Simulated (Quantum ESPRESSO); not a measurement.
The system is ScF3.

```
Sc F
1.0
     4.01245    0.00000    0.00000
     0.00000    4.01245    0.00000
     0.00000    0.00000    4.01245
Sc F
1 3
Direct
  0.00000 0.00000 0.00000
  0.00000 0.00000 0.50000
  0.00000 0.50000 0.00000
  0.50000 0.00000 0.00000
```

- Program: Quantum ESPRESSO 7.5
- Task: single point
- Functional: PBE
- Potentials or basis: SSSP 1.3 efficiency PBE
- Cutoff: 816 eV
- Density cutoff: 5987 eV
- k mesh: 7 × 7 × 7
- Occupations: fermi-dirac, width 0.05 eV
- Spin: no spin polarisation

On this cell: pressure 4.2 GPa; largest force zero by symmetry; band gap on the k mesh 6.40 eV, indirect (least direct gap 6.89 eV).

The same run follows on a disturbed copy (atoms moved at random, drawn with an rms of 0.05 Å):

```
Sc F
1.0
     4.01245    0.00000    0.00000
     0.00000    4.01245    0.00000
     0.00000    0.00000    4.01245
Sc F
1 3
Direct
  0.99737 0.99597 0.00862
  0.00060 0.00148 0.51843
  0.01268 0.51267 0.00044
  0.49794 0.00562 0.99442
```

Task: What changes?

Result: The energy moves by +11.9 meV/atom; pressure 4.6 GPa; largest force 0.820 eV/Å; band gap on the k mesh 6.42 eV, indirect (least direct gap 6.92 eV).

Forces on the atoms (eV/Å):
```
Sc   0.017  0.675  0.391
F   -0.039  0.074 -0.690
F   -0.080 -0.805  0.136
F    0.102  0.056  0.163
```

Stress tensor (GPa, compression positive):
```
 4.15 -0.07  0.00
-0.07  5.05 -0.03
 0.00 -0.03  4.51
```

Caveats: an odd mesh through Γ misses points on the zone boundary, where band edges often lie.

Cost: of two timed runs behind this (PBE single point; inputs of 4 atoms), the shorter needed 29 s of wall time and the longer 2.9 min, on one thread of Intel Xeon at 2.7 GHz. Launch command: `OMP_NUM_THREADS=1 pw.x -in pw.in > pw.out`. The hosts were shared with other jobs, which can slow a run.
